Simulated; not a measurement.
# KLuW₂O₈ — electric field gradients

The cell is a computed structure from the Materials Project (it need not be an observed phase), taken as it stands.

Space group C2/c (No. 15); a = 11.0168, b = 10.4844, c = 7.4187 Å, β = 130.76°.

```csv
site,Wyckoff,site symmetry,x,y,z
K,4e,2,0.5000,0.2902,0.7500
Lu,4e,2,0.5000,0.7232,0.7500
W,8f,1,0.6971,0.9959,0.7104
O9,8f,1,0.8620,0.1015,0.8029
O13,8f,1,0.6885,0.0659,0.9418
O17,8f,1,0.5130,0.8871,0.9577
O21,8f,1,0.8013,0.1500,0.3865
```

One atom of each set is listed; the run and its k-mesh use a cell of 24 atoms with edges of 7.60, 7.60, 7.42 Å.

Computed with an electronic-structure code: DFT, r2SCAN, plane waves and PAW, scalar-relativistic, 500 eV cutoff, Γ-centred 3×3×4 k-points, Fermi–Dirac smearing 0.02 eV.

V_zz is the principal component of the electric field gradient with the largest magnitude, η = (V_xx − V_yy)/V_zz and C_Q = eQV_zz/h.

39K: I = 3/2, Q = 60.30 mb; ¹⁷⁶Lu: I = 7, Q = 4970 mb; O-17: I = 5/2, Q = -25.58 mb. Nuclear quadrupole moments: year-2017 set (Pyykkö).

**Question.** What field gradients does the calculation give at each kind of site?

**Answer.** 

| site | atoms | first shell | V_xx, V_yy, V_zz (10²¹ V/m²) | η | C_Q (MHz) |
| --- | --- | --- | --- | --- | --- |
| K | 2 | 10 O at 2.83–3.02 Å | -0.041, -0.62, 0.66 | 0.88 | 0.962 |
| Lu | 2 | 6 O at 2.21–2.25 Å | -2.52, -15.20, 17.72 | 0.72 | 2129 |
| W | 4 | 6 O at 1.84–2.11 Å | 1.63, 12.69, -14.32 | 0.77 | – |
| O9 | 4 | 1 W at 1.84 Å, 1 Lu at 2.21 Å, angle 156°; also 1 K at 2.83 Å | -0.006, -0.67, 0.68 | 0.98 | -0.419 |
| O13 | 4 | 2 W at 1.92–2.04 Å, angle 139°; also 2 K at 2.83–3.01 Å | -1.68, -2.91, 4.59 | 0.27 | -2.84 |
| O17 | 4 | 2 W at 2.04–2.11 Å, 1 Lu at 2.25 Å; also 1 K at 2.93 Å | 0.68, 1.57, -2.26 | 0.39 | 1.40 |
| O21 | 4 | 1 W at 1.85 Å, 1 Lu at 2.22 Å, angle 144°; also 1 K at 3.02 Å, 1 Lu at 3.07 Å | 0.71, 1.95, -2.66 | 0.47 | 1.64 |

At O13 V_zz runs parallel to the line that joins its two neighbours (within 4°). At O17 V_zz stands upright on the plane through its three neighbours (within 8°).

W has no stable isotope with a ground-state quadrupole moment in the table, so no C_Q is given.

At this cell the r2SCAN pressure is -9 GPa, so with r2SCAN the cell would shrink if it were relaxed. The entry's cell may itself be off. The largest force is 1.6 eV/Å, so the atoms aren't at the calculated equilibrium and relaxing them would move these values. Without spin–orbit coupling the gradients at and beside Lu and W can be off by some per cent, at some sites by more. Where η is near 1 the sign of V_zz means little.

Timing: the run behind this (24 atoms in its input) took 2.8 min of wall time on one thread of Arm Neoverse V2. Launch command: `dft run input.yaml --threads 1 --pin off --max-ram 2560MiB --backend cpu --events-out ev --progress --plain --runs-dir out`. The host was shared, so the time is rough. The program was a development build.
